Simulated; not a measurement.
Below is a relaxed structure of Ti₂C. The cell was found from a structure generator's guess, not taken from experiment.

Computed with DFT PBE, scalar-relativistic, plane waves, PAW. Cutoff 420 eV, Γ-centred mesh, Gaussian smearing, no spin polarisation.

```xyz
6
Lattice="4.5624 0.0000 0.0000 0.0000 4.5624 0.0000 0.0000 0.0000 4.5624" Properties=species:S:1:pos:R:3 pbc="T T T"
Ti    1.1406    1.1406    1.1406
Ti    3.4218    3.4218    1.1406
Ti    3.4218    1.1406    3.4218
Ti    1.1406    3.4218    3.4218
C     0.0000    0.0000    0.0000
C     2.2812    2.2812    2.2812
```

Formation energies are uncorrected and refer to the elements' standard structures at the same level.

(1) What space group does it have?

(2) What is its formation energy per atom?

(3) Is it a metal?

Answers

(1) Pn-3m (No. 224), the cuprite type. Conventional cell: a = 4.562 Å. Ti is surrounded by 2 C at 1.98 Å and 12 Ti at 3.23 Å; C has 4 Ti at 1.98 Å.

(2) +0.21 eV/atom. It can't be a ground state, since the elements alone are lower.

(3) Yes, bands cross the Fermi level on the 8×8×8 mesh.

The last run used an 8×8×8 mesh for its 6-atom cell and Gaussian smearing of 0.10 eV. The reference form of C is held partly by dispersion forces, which this level lacks. Symmetry constrained the relaxation, so the result can be a saddle point. Another cell of Ti2C relaxed alike, in Fd-3m (a Materials Project cell), lies 0.88 eV/atom lower, so this cell isn't the stable form at this level.

Wall-clock times, where recorded: PBE single point (2 runs, 6 atoms), 3.7 to 12 s each; PBE cell relaxation (3 runs, 6 to 12 atoms), 15 s to 2.8 min each. They ran on one thread of Intel Xeon Platinum 8259CL (Skylake/Cascade Lake). Launch command: `dft run input.yaml --threads 1 --pin off --max-ram 2560MiB --backend cpu --events-out ev --progress --plain --runs-dir out`. This isn't a like-for-like benchmark. The hosts were shared, so the times are rough. The program was a development build.
